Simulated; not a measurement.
## How the gradients follow the element M in TiP2O7 and its analogues

Level of theory: DFT, r2SCAN, plane waves and PAW, scalar-relativistic, 500 eV cutoff. The cells come from the Materials Project (computed, not necessarily observed phases), with the atoms as given. Calculated pressures reach 5 GPa in size and forces 0.3 eV/Å in them. Spin–orbit coupling is left out, which moves gradients at and beside heavy atoms (Hf) by some per cent and at some sites by far more. All compounds take space group Pa-3 with the same Wyckoff sites and nearly the same cell shape, and differ in the element M (Ti, Sn, Hf). Sites are named by their Wyckoff letter. V_zz in 10²¹ V/m².

```csv
M,compound,source,cell edges (Å),first shell of P on c,P on c: V_zz (η),O on d: V_zz (η),O on b: V_zz (η)
Ti,TiP2O7,MP,8.133,4 O at 1.50–1.57 Å,5.29 (0.00),9.91 (0.04),15.83 (0.00)
Sn,SnP2O7,MP,8.350,4 O at 1.52–1.59 Å,?,?,?
Hf,HfP2O7,MP,8.388,4 O at 1.50–1.57 Å,5.50 (0.00),9.62 (0.05),15.93 (0.00)
```

Q: Estimate the values withheld for SnP2O7.

A: P on c: 4.91 (0.00); O on d: 13.32 (0.07); O on b: 16.85 (0.00).

Timing: 3 timed runs behind this (inputs of 40 atoms) needed 42 s to 2.1 min of wall time each, on one thread of Arm Neoverse V1 or Intel Xeon 6975P-C (Granite Rapids). The hosts were shared with other jobs. The program was a development build.
